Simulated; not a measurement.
# WO3: field gradients as cell or settings change, part 3 of 4

Aim: follow the field gradients at the nuclei of WO3 through further changes. The cell is a structure deposited in the COD. Planned: ions relaxed at fixed cell; functional r2SCAN at the relaxed positions; a check of accuracy with n_extra_bands; z stretched by -3 %, ions relaxed.

DFT, PBE, plane-wave PAW, default files, scalar-relativistic, frozen cores, as far as a step names no other. Earlier steps stand in the parts before.

**4. Settings changed: accuracy = low, scf.n_extra_bands = 4**

input.yaml

```yaml
crystal:
  lattice:
    - [5.2885, 0.0, 0.0]
    - [0.0, 5.2885, 0.0]
    - [0.0, 0.0, 7.8626]
  atoms:
    - { symbol: W, position: [0.5, 0.0, 0.2832] }
    - { symbol: W, position: [0.0, 0.5, 0.2168] }
    - { symbol: W, position: [0.0, 0.5, 0.7168] }
    - { symbol: W, position: [0.5, 0.0, 0.7832] }
    - { symbol: O, position: [0.2251, 0.7749, 0.25] }
    - { symbol: O, position: [0.7251, 0.7251, 0.25] }
    - { symbol: O, position: [0.7749, 0.2251, 0.25] }
    - { symbol: O, position: [0.2749, 0.2749, 0.25] }
    - { symbol: O, position: [0.2749, 0.7251, 0.75] }
    - { symbol: O, position: [0.7749, 0.7749, 0.75] }
    - { symbol: O, position: [0.7251, 0.2749, 0.75] }
    - { symbol: O, position: [0.2251, 0.2251, 0.75] }
    - { symbol: O, position: [0.5, 0.0, 0.003] }
    - { symbol: O, position: [0.0, 0.5, 0.497] }
    - { symbol: O, position: [0.0, 0.5, 0.997] }
    - { symbol: O, position: [0.5, 0.0, 0.503] }
kpoints:
  mp_grid: { grid: [5, 5, 3] }
scf:
  occupations: { method: fermi_dirac, width: 0.02 }
  n_extra_bands: 4
hamiltonian:
  xc: pbe
  pseudopotentials: { kind: paw, frozen_core: stored }
output:
  forces: true
  stress: true
  populations: true
  efg: { quadrupole_moments_barn: { O: -0.02558 } }
accuracy: low
```

The run is started by

```
> dft run input.yaml --threads 4 --pin off --max-ram 8192MiB --backend cpu --events-out ev --progress --plain --runs-dir out
```

Output:

```text
Warning: RAYON_NUM_THREADS=4 ignored (pool sized by the plan → 4); use --threads N
scf.n_extra_bands = 4 over 64 filled bands (N_el = 128.0): the run solves 68 bands
W: output.efg is read without spin–orbit coupling, which moves field gradients at and beside such atoms by some per cent and up to a factor of two; PAW files take it under magnetization.noncollinear and magnetization.spin_orbit
Engine: dft, x86_64-unknown-linux-gnu
Pseudopotentials: kind: paw
Pseudopotential: W, paw, valence charge 14, recommended cutoff 420 eV (normal), W.paw
Pseudopotential: O, paw, valence charge 6, recommended cutoff 420 eV (normal), O.paw
Functional definition: PBE
  parameter kappa = 0.804
  parameter beta = 0.06672455060314922
  exchange = pbe_x(kappa = kappa, mu = beta*pi^2/3)
  correlation = pbe_c(beta = beta)
Crystal: 16 atoms, lattice volume = 219.903 Å³
Basis set: ecut = 420 eV, 4291 PW (Γ), exchange–correlation on 72×72×108 points (8 copies of the dense FFT grid, shifted against one another)
Bands: 68, of which v1, the nominal top of the filled ones, is band 64 counted from 1 (63 counted from 0)
Symmetry: 16 space group operations
Space group: P4/ncc (ITA 130), of the structure as read, at distance tolerance 6.0e-5 Å
k-points: 12 of 75
Non-local potential: W, projectors of the file, l = 0: 3, l = 1: 2, l = 2: 2, l = 3: 1
Non-local potential: O, projectors of the file, l = 0: 2, l = 1: 2, l = 2: 1
PAW form: soft (Blöchl's): semilocal exchange-correlation on the pseudo side does not see the compensation charge
PAW one-centre angular grid: W, 590 points (default); XC on 64 Gauss nodes
PAW one-centre angular grid: O, 110 points (default); XC on 64 Gauss nodes
Initial density: superposition of atomic densities (neutral atoms: chi_scale 0, normalization atom), corrected by the library's trained network
Initial wavefunctions: pseudopotential atomic-orbital guess
Functional: x = pbe(κ = 0.804, μ = 0.2195149727645171), c = pbe(β = 0.06672455060314922)
SCF iter   1: F=—  HF=-48353.389543 eV  |F-HF|=—  |Δ(HF+E_count)|=         —  Δρ=2.75e-3  dr2=9.15e-3  ethr=1.77e-3  ⟨swp⟩=5.8  Hψ=3252  notcnv=0
preconditioner: auto → Resta (q_TF=auto, 2.493 Å⁻¹)  ε∞=7.6  [insulator: Δε(μ)=0.851 eV  Ē_g=9.529 eV  σ=0.020 eV  W_gap=1.00  n_scr=50 (ndim 8)  ℏωp=24.5 eV  f_vac=0.188  D(μ)=0.00/eV (n_scr^D=0)  ε∞_Penn≈7.6]
SCF iter   2: F=—  HF=-48353.390888 eV  |F-HF|=—  |Δ(HF+E_count)|=   1.34e-3  Δρ=1.59e-3  dr2=2.62e-3  ethr=7.15e-6  ⟨swp⟩=2.0  Hψ=1812  notcnv=0
SCF iter   3: F=—  HF=-48353.391783 eV  |F-HF|=—  |Δ(HF+E_count)|=   8.96e-4  Δρ=7.57e-4  dr2=1.24e-3  ethr=2.05e-6  ⟨swp⟩=2.0  Hψ=1377  notcnv=0
SCF iter   4: F=—  HF=-48353.391697 eV  |F-HF|=—  |Δ(HF+E_count)|=   8.67e-5  Δρ=1.48e-4  dr2=4.36e-5  ethr=9.67e-7  ⟨swp⟩=2.0  Hψ=1348  notcnv=0
SCF iter   5: F=—  HF=-48353.392706 eV  |F-HF|=—  |Δ(HF+E_count)|=   1.01e-3  Δρ=5.88e-5  dr2=9.99e-6  ethr=3.40e-8  ⟨swp⟩=2.1  Hψ=1426  notcnv=0
SCF iter   6: F=—  HF=-48353.392710 eV  |F-HF|=—  |Δ(HF+E_count)|=   4.67e-6  Δρ=4.66e-5  dr2=3.57e-6  ethr=7.81e-9  ⟨swp⟩=2.0  Hψ=1390  notcnv=0
SCF iter   7: F=—  HF=-48353.392710 eV  |F-HF|=—  |Δ(HF+E_count)|=   1.10e-7  Δρ=1.65e-5  dr2=8.12e-7  ethr=2.79e-9  ⟨swp⟩=2.0  Hψ=1388  notcnv=0
SCF iter   8: F=-48353.392711 eV  HF=-48353.392711 eV  |F-HF|=1.46e-8  |Δ(HF+E_count)|=   2.10e-7  Δρ=4.20e-6  dr2=6.20e-8  ethr=7.81e-11  ⟨swp⟩=3.2  Hψ=3272  notcnv=0
SCF 1 converged in 8 iterations: F = -48353.392711 eV  dr2 = 6.20e-8
SCF converged after 8 iterations
Free energy (F): -48353.392711 eV
Harris-Foulkes:  -48353.392711 eV  (|F-HF|=1.46e-8)
Internal energy: -48353.392711 eV  (E = F + TS)
E sigma→0 (E₀):  -48353.392711 eV
Fermi energy:    6.559204 eV
--- Per-component energies (eV) ---
  E_band       = -1389.801218
  E_kinetic    = 3887.827689
  E_local      = -10832.524899  (includes V_loc(G=0)·N_el)
  E_nonlocal   = 567.680975
  E_hartree    = 3990.377035
  E_xc         = -1942.487139
  E_vxc        = -2069.637762  (∫ρ·V_xc dr)
  E_paw        = -36144.098692  (= ΣΔE_a)
  E_vpaw       = -923.918440  (= ΣTr[D̂ρ^β])
  E_aug_tail   = 0.029457  (compensation charges beyond the density's cutoff)
  E_ewald      = -7880.197138
  E_smearing   = -0.000000  (= −TS)
  E_closure    = -0.000000  (closes the sum)
  Σ components = -48353.392711   (vs F -48353.392711, Δ=0.00e0)
--- Forces (eV/Å), atoms counted from 1 ---
  atom   1  W      0.00000000    -0.00000000    -0.84618311
  atom   2  W      0.00000000     0.00000000     0.84618311
  atom   3  W      0.00000000     0.00000000     0.84618311
  atom   4  W      0.00000000    -0.00000000    -0.84618311
  atom   5  O     -0.06076222     0.06076222     0.00000000
  atom   6  O     -0.06076222    -0.06076222     0.00000000
  atom   7  O      0.06076222    -0.06076222    -0.00000000
  atom   8  O      0.06076222     0.06076222    -0.00000000
  atom   9  O      0.06076222    -0.06076222     0.00000000
  atom  10  O      0.06076222     0.06076222     0.00000000
  atom  11  O     -0.06076222     0.06076222     0.00000000
  atom  12  O     -0.06076222    -0.06076222    -0.00000000
  atom  13  O      0.00000000    -0.00000000     1.12547169
  atom  14  O      0.00000000    -0.00000000    -1.12547169
  atom  15  O     -0.00000000     0.00000000    -1.12547169
  atom  16  O      0.00000000    -0.00000000     1.12547169
  max |Σ_I F_I| component: 2.22e-16 eV/Å
--- Stress (GPa, compression-positive) ---
        5.202289       0.000000       0.000000
        0.000000       5.202289       0.000000
        0.000000       0.000000      10.512638
  P = ⅓ Tr σ = 6.9724 GPa (69.724 kbar)
--- PAW observables at the nuclei: V_zz in 10²¹ V/m², potentials from the cell's mean, atoms counted from 1 ---
  atom   1  W  V_zz =   +18.304771   η = 0.0000   by run symmetry: allowed
            electrostatic potential = -14799.985050 V   contact ρ = none
  atom   2  W  V_zz =   +18.304771   η = 0.0000   by run symmetry: allowed
            electrostatic potential = -14799.985050 V   contact ρ = none
  atom   3  W  V_zz =   +18.304771   η = 0.0000   by run symmetry: allowed
            electrostatic potential = -14799.985050 V   contact ρ = none
  atom   4  W  V_zz =   +18.304771   η = 0.0000   by run symmetry: allowed
            electrostatic potential = -14799.985050 V   contact ρ = none
  atom   5  O  V_zz =    +4.832685   η = 0.4029   by run symmetry: allowed   C_q = -2.9891 MHz
            electrostatic potential = -623.410639 V   contact ρ = none
  atom   6  O  V_zz =    +4.832685   η = 0.4029   by run symmetry: allowed   C_q = -2.9891 MHz
            electrostatic potential = -623.410639 V   contact ρ = none
  atom   7  O  V_zz =    +4.832685   η = 0.4029   by run symmetry: allowed   C_q = -2.9891 MHz
            electrostatic potential = -623.410639 V   contact ρ = none
  atom   8  O  V_zz =    +4.832685   η = 0.4029   by run symmetry: allowed   C_q = -2.9891 MHz
            electrostatic potential = -623.410639 V   contact ρ = none
  atom   9  O  V_zz =    +4.832685   η = 0.4029   by run symmetry: allowed   C_q = -2.9891 MHz
            electrostatic potential = -623.410639 V   contact ρ = none
  atom  10  O  V_zz =    +4.832685   η = 0.4029   by run symmetry: allowed   C_q = -2.9891 MHz
            electrostatic potential = -623.410639 V   contact ρ = none
  atom  11  O  V_zz =    +4.832685   η = 0.4029   by run symmetry: allowed   C_q = -2.9891 MHz
            electrostatic potential = -623.410639 V   contact ρ = none
  atom  12  O  V_zz =    +4.832685   η = 0.4029   by run symmetry: allowed   C_q = -2.9891 MHz
            electrostatic potential = -623.410639 V   contact ρ = none
  atom  13  O  V_zz =    +1.365398   η = 0.0000   by run symmetry: allowed   C_q = -0.8445 MHz
            electrostatic potential = -623.108420 V   contact ρ = none
  atom  14  O  V_zz =    +1.365398   η = 0.0000   by run symmetry: allowed   C_q = -0.8445 MHz
            electrostatic potential = -623.108420 V   contact ρ = none
  atom  15  O  V_zz =    +1.365398   η = 0.0000   by run symmetry: allowed   C_q = -0.8445 MHz
            electrostatic potential = -623.108420 V   contact ρ = none
  atom  16  O  V_zz =    +1.365398   η = 0.0000   by run symmetry: allowed   C_q = -0.8445 MHz
            electrostatic potential = -623.108420 V   contact ρ = none
--- Band table (eV; the first three rows and the last of 12) ---
  k-point 0: bands = ["-68.4126", "-68.4124", "-68.4119", "-68.4118", "-32.8710", "-32.8657", "-32.8227", "-32.8184", "-32.7206", "-32.7206", "-32.7179", "-32.7179", "-32.6442", "-32.6442", "-32.6420", "-32.6420", "-12.2672", "-11.9920", "-11.5825", "-11.4260", "-11.4117", "-11.3664", "-10.5638", "-10.4884", "-10.2137", "-10.2137", "-10.1962", "-10.1962", "-0.8567", "-0.8554", "-0.6670", "-0.5276", "-0.2887", "-0.2148", "0.6233", "0.6978", "0.6978", "0.7014", "2.1383", "2.1383", "2.6856", "2.6856", "3.0097", "3.3031", "3.3031", "3.3553", "3.3553", "3.5136", "3.5136", "3.6473", "3.9718", "4.6246", "4.6246", "4.6957", "4.8290", "5.0276", "5.1631", "5.1631", "5.1784", "5.1784", "5.8869", "5.8869", "6.1312", "6.1338", "6.9817", "6.9895", "7.9791", "7.9791"]
  k-point 1: bands = ["-68.4125", "-68.4125", "-68.4119", "-68.4118", "-32.8590", "-32.8540", "-32.8349", "-32.8303", "-32.7199", "-32.7199", "-32.7186", "-32.7186", "-32.6436", "-32.6436", "-32.6425", "-32.6425", "-12.1702", "-12.0364", "-11.4224", "-11.4153", "-11.3431", "-11.2200", "-10.8319", "-10.7882", "-10.2093", "-10.2093", "-10.2006", "-10.2006", "-0.8564", "-0.8557", "-0.5484", "-0.5294", "0.3409", "0.6425", "0.6654", "0.6814", "0.9478", "0.9478", "1.6105", "1.6105", "2.0214", "2.5559", "2.8075", "2.8075", "3.1643", "3.1643", "3.5118", "3.5118", "3.5389", "3.5389", "4.0894", "4.3856", "4.8775", "4.9172", "4.9172", "4.9773", "5.1628", "5.1628", "5.1816", "5.1816", "5.6119", "5.6119", "6.1320", "6.1339", "6.9838", "6.9877", "8.5784", "8.5784"]
  k-point 2: bands = ["-68.4125", "-68.4124", "-68.4120", "-68.4118", "-32.8706", "-32.8663", "-32.8225", "-32.8189", "-32.7134", "-32.7133", "-32.7107", "-32.7107", "-32.6515", "-32.6515", "-32.6492", "-32.6492", "-12.1532", "-11.8498", "-11.6031", "-11.3334", "-11.3288", "-11.3144", "-10.5618", "-10.4950", "-10.4078", "-10.4018", "-10.3538", "-10.3368", "-0.5340", "-0.5000", "-0.4998", "-0.3168", "-0.1603", "0.0234", "0.7911", "0.7933", "0.8778", "0.9398", "2.0614", "2.0906", "2.3986", "2.4375", "2.9320", "3.0371", "3.0728", "3.0930", "3.0969", "3.3406", "3.4549", "3.6705", "4.2994", "4.3016", "4.3598", "4.4555", "4.4651", "4.5676", "4.7766", "5.0530", "5.0698", "5.1308", "5.7958", "5.8532", "5.9933", "5.9989", "7.8017", "7.8194", "8.3005", "8.4206"]
  k-point 11: bands = ["-68.4122", "-68.4122", "-68.4122", "-68.4121", "-32.8567", "-32.8563", "-32.8328", "-32.8324", "-32.7239", "-32.7225", "-32.7166", "-32.7153", "-32.6474", "-32.6463", "-32.6401", "-32.6390", "-11.8318", "-11.7219", "-11.7066", "-11.5786", "-11.2240", "-11.1955", "-10.8070", "-10.7965", "-10.4222", "-10.4134", "-10.2624", "-10.2528", "-0.7381", "-0.7365", "-0.3959", "-0.3837", "0.4736", "0.4995", "0.8841", "1.0093", "1.5837", "1.6348", "2.2714", "2.3014", "2.3255", "2.3411", "2.5959", "2.7994", "2.8017", "2.8837", "3.0887", "3.3014", "3.4109", "3.4271", "3.8280", "3.9308", "4.1480", "4.2373", "4.5254", "4.5297", "4.6007", "4.6838", "4.7770", "4.7834", "4.9059", "4.9670", "5.5488", "5.5906", "8.6623", "8.9093", "9.7371", "9.8747"]
--- Löwdin populations: 16 sites ---
  site symbol       q [e]
     0      W     12.1128
     1      W     12.1128
     2      W     12.1128
     3      W     12.1128
     4      O      6.6078
     5      O      6.6078
     6      O      6.6078
     7      O      6.6078
     8      O      6.6078
     9      O      6.6078
    10      O      6.6078
    11      O      6.6078
    12      O      6.5155
    13      O      6.5155
    14      O      6.5155
    15      O      6.5155
  spilling = 0.004874 (of n_electrons = 128.000000)
```

It took 1.4 s on 4 threads of AMD EPYC 9R45 (Zen 5), shared host; peak memory 0.76 GiB.

The run ends with gap on the mesh 0.85 eV, largest force 1.125 eV/Å, pressure 7.0 GPa.

Beside the values of step 1 (V_zz in 10²¹ V/m²):

| site | atoms | V_zz, PBE, rigid cores | V_zz, new settings | η, PBE, rigid cores | η, new settings |
| --- | --- | --- | --- | --- | --- |
| W | 1, 2, 3, … | 18.31 | 18.30 | 0.00 | 0.00 |
| O5 | 5, 6, 7, … | 4.83 | 4.83 | 0.40 | 0.40 |
| O13 | 13, 14, 15, … | 1.37 | 1.37 | 0.00 | 0.00 |

The sizes of the gradients above 0.15 moved by less than 0.1 % at any site. The free energy stayed within 0.1 meV/atom. These settings are under the usual standard, though here the error is small.

(Continued in part 4 of 4.)
